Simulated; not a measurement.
## Zone-centre phonons of MnHg: input and output

All numbers below come from an electronic-structure code, DFT PBEsol, scalar-relativistic, plane waves, PAW.

Launched with:
```bash
dft run input.yaml --threads 1 --pin off --max-ram 3072MiB --backend cpu --events-out ev --progress --plain --runs-dir out
```

Input (bare energies are in eV):
```yaml
crystal:
  lattice:
    - [3.2406668531, 0.0, 0.0]
    - [0.0, 3.2406668531, 0.0]
    - [0.0, 0.0, 3.2409028201]
  atoms:
    - { symbol: Mn, position: [0.5, 0.5, 0.5], spin: 4.04 }
    - { symbol: Hg, position: [0.0, 0.0, 0.0] }
basis:
  ecutwfc: 420
kpoints:
  mp_grid: { grid: [12, 12, 12] }
hamiltonian:
  xc: pbesol
scf:
  occupations: { method: gaussian, width: 0.2 }
output:
  eigenvalues: true
  populations: true
magnetization:
  spin_polarized: true
phonons:
  method: dfpt
  eigenvectors: true
```

The end of the output:
```
--- Phonons (Γ-DFPT): 4 representative perturbations + reference, on 343 of 1728 k-points (Σ response iterations 12) ---
  k mesh reduced under 8 symmetry operations, with k and −k counted as one. Each operation leaves every solved displacement unchanged or reverses it
  ASR residual: 3.896e-5 → 0.000e0 eV/Å²; symmetrization residual: 5.510e-6 eV/Å²
  ASR residual per site (eV/Å²): 3.90e-5 6.78e-6
  Γ frequencies (cm⁻¹): 0.00 0.00 0.00 158.37 158.37 158.38
  non-analytic LO–TO correction: not included (Born effective charges unavailable; polar crystals: no LO–TO splitting at Γ)
--- Löwdin populations: 2 sites ---
  site symbol q [e]    m [muB]
     0     Mn     14.8946     3.8379
     1     Hg     19.3042     0.0078
  spilling = 0.022890 (of n_electrons = 35.000000)
```

Time: 3.6 min on 1 thread of Arm Neoverse V2, on a shared host, peak memory 1.4 GiB.

In a metal, frequencies and elastic constants depend on the k mesh and the smearing, soft modes and shear constants most. Spin–orbit coupling is left out, which matters for heavy elements.